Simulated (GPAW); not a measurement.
The system is Ag.

```
Ag
1.0
     0.00000    2.04275    2.04275
     2.04275    0.00000    2.04275
     2.04275    2.04275    0.00000
Ag
1
Direct
  0.00000 0.00000 0.00000
```

```yaml
Program: GPAW 26.7.0
Task: relaxation of cell and atoms
Functional: PBEsol
Dispersion: D3(BJ)
Potentials_or_basis: PAW data sets generated in the run's folder for this functional
Cutoff: 600 eV
Basis: pw
k_mesh: 11 × 11 × 11
Occupations: fermi-dirac, width 0.05 eV
Spin: no spin polarisation
```

At the start: pressure -8.1 GPa; volume 17.05 Å³/atom.

Q: Where does the relaxation end?

A: Over 4 steps the energy falls by 31.9 meV/atom and the volume is 15.91 Å³/atom (-6.7 %); space group Fm-3m (No. 225, to 0.05 Å).

Step by step:
| step | energy change (eV) | largest force (eV/Å) | pressure (GPa) | volume (Å³) |
| --- | --- | --- | --- | --- |
| 1 | 0.0000 | 0.0000 | -8.11 | 17.05 |
| 2 | -0.0244 | 0.0000 | -4.23 | 16.43 |
| 3 | -0.0318 | 0.0000 | 0.69 | 15.83 |
| 4 | -0.0319 | 0.0000 | -0.04 | 15.91 |

Final structure:
```
Ag
1.0
     0.00000    1.99607    1.99607
     1.99607    0.00000    1.99607
     1.99607    1.99607    0.00000
Ag
1
Direct
  0.00000 0.00000 0.00000
```

Caveat: the real-space grid changes only in steps as the cell moves; pairwise dispersion overbinds metals, which lowers pressure and volume.

The PBEsol+D3(BJ) cell relaxation behind this took 37 s (wall time) on one thread of Arm Neoverse V2. The host was shared with other jobs, which can slow a run.
